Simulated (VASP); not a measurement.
# AlAs: molecular dynamics with a thermostat

AlAs, F-43m (no. 216), 8 atoms in the cell. PBE, molecular dynamics; PAW potentials As, Al (PBE set).

Ensemble: Nose-Hoover; Target temperature (K): 600.

## Input

INCAR:
```
GGA = PE ; PREC = Normal
ENCUT = 240 ; EDIFF = 1E-6
NELMIN = 4 ; NELM = 60
ALGO = Normal ; LREAL = Auto
LASPH = True ; ISMEAR = 0
SIGMA = 0.05 ; ISYM = 0
LWAVE = False ; LCHARG = False
IBRION = 0 ; NSW = 60
POTIM = 2.0 ; TEBEG = 600
ISIF = 2 ; RANDOM_SEED = 577831 0 0
MDALGO = 2 ; SMASS = 0
KPAR = 2
```

KPOINTS:
```
k-points
0
Monkhorst-Pack
  2 2 2
```

POSCAR:
```
AlAs
1.0
    5.6608000000      0.0000000000      0.0000000000
    0.0000000000      5.6608000000      0.0000000000
    0.0000000000      0.0000000000      5.6608000000
As Al
4 4
Direct
    0.2500000000      0.2500000000      0.2500000000
    0.2500000000      0.7500000000      0.7500000000
    0.7500000000      0.2500000000      0.7500000000
    0.7500000000      0.7500000000      0.2500000000
    0.0000000000      0.0000000000      0.0000000000
    0.0000000000      0.5000000000      0.5000000000
    0.5000000000      0.0000000000      0.5000000000
    0.5000000000      0.5000000000      0.0000000000
```

Commands:
```
cat potpaw_PBE.64/As/POTCAR potpaw_PBE.64/Al/POTCAR > POTCAR
mpirun -np 2 vasp_std > vasp.out
```

## Result

- Mean temperature (K): 596
- Standard error of the mean temperature (K): 52.5
- Relative fluctuation of the kinetic energy: 0.472
- Canonical value of that fluctuation: 0.309
- Rise of the mean potential energy above the start (meV/atom): 77.5
- Electronic steps per ionic step after the first: 4.0

Course of the run:

| Time (fs) | Temperature (K) | Potential energy less the first (meV/atom) |
|---|---|---|
| 2 | 600 | 0.0 |
| 12 | 442 | 18.7 |
| 20 | 249 | 44.9 |
| 30 | 309 | 50.8 |
| 38 | 749 | 33.6 |
| 48 | 1244 | 38.7 |
| 56 | 911 | 78.6 |
| 66 | 379 | 122.4 |
| 74 | 297 | 129.0 |
| 84 | 520 | 111.5 |
| 92 | 780 | 96.8 |
| 102 | 843 | 97.8 |
| 110 | 615 | 115.5 |
| 120 | 296 | 145.3 |

REPORT:
```
MDALGO =   2
               SCALING =       0
                 CNEXP =     9.000   14.000
           RANDOM_SEED =            577831                0                0

   original number of atomic DOF:         21
   number of independent constraints:      0
   number of active DOF:                  21

========================================
         MD step No.       1
========================================

  Atomic velocities initialized by STEP_tb

  >Energies
                    E_tot             E_pot             E_kin               EPS                ES
   e_b>   -0.36485537E+02   -0.37028433E+02    0.54289528E+00    0.00000000E+00    0.00000000E+00

  >Temperature
               T_sim     T_inst
   tmprt>    600.000    600.000

  >Thermostat:
           s(n+1) sdot(n+1)      s(n)   sdot(n)        Qs
   s_b>  -0.00000  -0.00000   0.00000   0.00000   0.10600

           RANDOM_SEED =            577831               48                0

[... steps left out ...]

========================================
         MD step No.      60
========================================

  >Energies
                    E_tot             E_pot             E_kin               EPS                ES
   e_b>   -0.36485293E+02   -0.35866253E+02    0.26819370E+00    0.33327959E-04   -0.88726637E+00

  >Temperature
               T_sim     T_inst
   tmprt>    600.000    296.404

  >Thermostat:
           s(n+1) sdot(n+1)      s(n)   sdot(n)        Qs
   s_b>  -0.81961  -0.00576  -0.81716   0.00087   0.10600

           RANDOM_SEED =            577831               48                0
```

OSZICAR:
```
N       E                     dE             d eps       ncg     rms          rms(c)
DAV:   1     0.664771761872E+02    0.66477E+02   -0.74010E+03   168   0.641E+02
DAV:   2    -0.320493463101E+02   -0.98527E+02   -0.93998E+02   236   0.132E+02
DAV:   3    -0.379151465346E+02   -0.58658E+01   -0.58255E+01   208   0.349E+01
DAV:   4    -0.380041998399E+02   -0.89053E-01   -0.89033E-01   193   0.494E+00
DAV:   5    -0.380060470098E+02   -0.18472E-02   -0.18469E-02   224   0.672E-01    0.681E+00
DAV:   6    -0.371720108651E+02    0.83404E+00   -0.14750E+00   208   0.455E+00    0.395E+00
DAV:   7    -0.370234712542E+02    0.14854E+00   -0.73994E-01   188   0.335E+00    0.133E+00
DAV:   8    -0.370269765184E+02   -0.35053E-02   -0.39088E-02   203   0.931E-01    0.245E-01
DAV:   9    -0.370279594328E+02   -0.98291E-03   -0.14525E-03   198   0.213E-01    0.112E-01
DAV:  10    -0.370284181207E+02   -0.45869E-03   -0.59169E-04   198   0.132E-01    0.177E-02
DAV:  11    -0.370284303264E+02   -0.12206E-04   -0.36636E-05   198   0.265E-02    0.119E-02
DAV:  12    -0.370284319195E+02   -0.15931E-05   -0.10044E-05   193   0.162E-02    0.284E-03
[... left out ...]
     58 T=   405. E= -.36485403E+02 F= -.35956106E+02 E0= -.35956106E+02  EK= 0.36617E+00 SP= -.90E+00 SK= 0.56E-02
     59 T=   345. E= -.36485353E+02 F= -.35908467E+02 E0= -.35908467E+02  EK= 0.31252E+00 SP= -.89E+00 SK= 0.19E-02
[... last step whole ...]
       N       E                     dE             d eps       ncg     rms          rms(c)
DAV:   1    -0.358662507116E+02    0.42217E-01   -0.28823E-06   164   0.734E-01    0.660E-03
DAV:   2    -0.358662534860E+02   -0.27744E-05   -0.28550E-05   173   0.304E-02    0.263E-03
DAV:   3    -0.358662533648E+02    0.12115E-06   -0.31383E-07   144   0.379E-03    0.213E-03
DAV:   4    -0.358662532576E+02    0.10720E-06   -0.16097E-07   109   0.217E-03
     60 T=   296. E= -.36485293E+02 F= -.35866253E+02 E0= -.35866253E+02  EK= 0.26819E+00 SP= -.89E+00 SK= 0.33E-04
```

Limits: 120 fs of 8 atoms are too short for converged averages.

VASP 6.6.1 took 124 s on 2 cores (AMD EPYC 7R13 (Zen 3)), a shared host.
